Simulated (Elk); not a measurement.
BeS:

```
S Be
1.0
     0.00000    2.42500    2.42500
     2.42500    0.00000    2.42500
     2.42500    2.42500    0.00000
S Be
1 1
Cartesian
  3.6375 3.6375 3.6375
  0.0000 0.0000 0.0000
```

Base run:

- Program: Elk 11.2.3 (patched build)
- Functional: LDA
- Potentials or basis: APW+lo
- rgkmax: 8
- k mesh: 9 × 9 × 9
- Occupations: fermi-dirac, width 0.05 eV
- Spin: no spin polarisation

Its results: band gap on the k mesh 3.00 eV, indirect (least direct gap 5.52 eV).

**Question.** The run is repeated on the same cell with these changes: functional from LDA to TB-mBJ. What comes out?

**Answer.** Band gap on the k mesh 4.23 eV, indirect (least direct gap 6.57 eV).

Caveats: the mesh misses the band edges, which the band path finds closer together; some core charge leaks from the spheres; this is a model potential without an energy functional, so only levels have meaning (some runs).

Wall time of the runs with 2 atoms in the input: LDA band structure, 29 s; TB-mBJ band structure, 67 s. They ran on 4 threads of Intel Xeon at 2.5 GHz (Skylake/Cascade Lake). The times give a sense of scale, and aren't a controlled comparison. The hosts were shared with other jobs.
